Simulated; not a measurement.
TiRh3:

```xyz
4
Lattice="3.8220 0.0000 0.0000 0.0000 3.8220 0.0000 0.0000 0.0000 3.8220" Properties=species:S:1:pos:R:3 pbc="T T T"
Rh    1.9110    1.9110    0.0000
Rh    1.9110    0.0000    1.9110
Rh    0.0000    1.9110    1.9110
Ti    0.0000    0.0000    0.0000
```

```yaml
Program: an electronic-structure code
Task: single point
Functional: PBEsol
Potentials_or_basis: all-electron LAPW, scalar-relativistic
Cutoff: 274 eV (chosen from the basis error)
Basis_error_allowed: 0.001 eV/atom
k_mesh: 7 × 7 × 7
Occupations: fermi-dirac, width 0.05 eV
Spin: no spin polarisation
```

On this cell: pressure -4.3 GPa; largest force zero by symmetry; band gap on the k mesh none (metal or under the smearing width).

The same run follows on a disturbed copy (atoms moved at random, drawn with an rms of 0.05 Å):

```
CELL_PARAMETERS angstrom
3.82200 0.00000 0.00000
0.00000 3.82200 0.00000
0.00000 0.00000 3.82200
ATOMIC_POSITIONS crystal
Rh 0.50116 0.48736 0.00175
Rh 0.49646 0.00331 0.49787
Rh 0.99267 0.49497 0.50336
Ti 0.99757 0.99726 0.00407
```

Q: What does the disturbed cell give?

A: The energy (extrapolated to zero smearing) moves by +4.8 meV/atom; pressure -4.0 GPa; largest force 0.509 eV/Å; band gap on the k mesh none (metal or under the smearing width).

Forces in eV/Å, atoms in the order of the input:
```
Rh  -0.217  0.426 -0.038
Rh  -0.039 -0.484  0.155
Rh   0.251  0.135 -0.055
Ti   0.004 -0.078 -0.061
```

Stress tensor (GPa, compression positive):
```
-4.02  0.02 -0.03
 0.02 -4.04 -0.16
-0.03 -0.16 -3.96
```

Timing: of two timed runs behind this (PBEsol single point; inputs of 4 atoms), the shorter took 18 s of wall time and the longer 4.4 min, on 2 threads of Arm Neoverse V1. Launch command: `dft run input.yaml --threads 2 --pin off --max-ram 8192MiB --backend cpu --events-out ev --progress --plain --runs-dir out`. The hosts were shared with other jobs. The program was a development build.
